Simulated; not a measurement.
**SrAg₅: strain energy, fitted**

SrAg₅, P6/mmm, a = 5.601 Å, c = 4.598 Å. The structure is a COD entry; whether it is the stable form wasn't checked. The program: PBEsol, PAW, 420 eV, Γ-centred 6×6×8 mesh on 6 atoms, Gaussian smearing 0.10 eV; no spin polarisation. Series: equal strain along all axes, cell held, atoms fixed by symmetry; x is the strain in per cent. y is the free energy over the unstrained cell, V0 = 20.822 Å³/atom.

| x (%) | y (meV/atom) |
| --- | --- |
| -4.5 | 112.53 |
| -3.0 | 46.76 |
| -1.5 | ? |
| 0.0 | 0.00 |
| 1.5 | 9.66 |
| 3.0 | 36.23 |
| 4.5 | 76.59 |

Fit y = c2 x² + c3 x³ to the other rows, turn c2 into a modulus, and predict the missing energy.

Least squares on the rows shown. y = 4.6595 x² − 0.19705 x³. In eV per unit strain² c2 is 46.60; the stiffness is B for this strain (E = 9/2 B V0 ε², shape held): 2 × 46.60 × 160.2 / (9 × 20.822) = 80 GPa. At x = -1.5 the fit asked for gives 11.15 meV/atom. The run gave 10.93 meV/atom, so the fit is 0.22 meV/atom too high, within the rms miss on the fitted rows (0.32 meV/atom).

Cost: 7 runs of about 1.9 core-minutes in all, on Arm Neoverse V2 (shared hosts).